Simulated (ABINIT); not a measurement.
**LaN: single point with LDA**

LaN:

```xyz
4
Lattice="4.4585 0.0000 0.0000 0.0000 4.4585 0.0000 0.0000 0.0000 3.7561" Properties=species:S:1:pos:R:3 pbc="T T T"
La    0.0000    2.2292    2.7739
La    2.2292    0.0000    0.9822
N     0.0000    0.0000    0.0000
N     2.2292    2.2292    0.0000
```

The cell comes from a database or a generator and needn't be the stable form of this composition.

```json
{"Program": "ABINIT 10.8.3 (patched build)", "Task": "single point", "Functional": "LDA", "Potentials or basis": "JTH PAW LDA v2.0", "Cutoff": "599 eV", "k mesh": "4 × 4 × 5", "Occupations": "fermi-dirac, width 0.05 eV", "Spin": "no spin polarisation"}
```

| Item | Value |
| --- | --- |
| Largest force | 0.166 eV/Å |
| Band gap on the k mesh | 1.61 eV, indirect (least direct gap 1.88 eV) |
| Valence electrons inside the program's atomic spheres | La 8.05; N 2.50 |

Forces in eV/Å, atoms in the order of the input:
```
La   0.000  0.000  0.166
La   0.000  0.000 -0.166
N    0.000  0.000  0.000
N    0.000  0.000  0.000
```

Levels at points of the mesh, in eV from the valence-band top:
| k point | band 14 | band 15 | band 16 | band 17 | band 18 | band 19 |
| --- | --- | --- | --- | --- | --- | --- |
| (0.00, 0.00, 0.00) | -1.12 | -0.27 | -0.27 | 1.61 | 1.65 | 2.53 |
| (0.50, 0.00, 0.00) | -1.13 | -1.01 | -1.01 | 1.77 | 1.77 | 2.68 |
| (0.50, 0.50, 0.00) | -1.41 | -0.57 | -0.57 | 1.76 | 1.76 | 2.38 |

Run time: 16 s on 4 MPI ranks on AMD EPYC 7R43 64-Core Processor (Zen 3), with other jobs on the host, peak memory 0.4 GiB a rank.

Caveat: spin-orbit coupling is left out, which moves the levels of the heavy elements; an odd mesh through Γ misses points on the zone boundary, where band edges often lie.
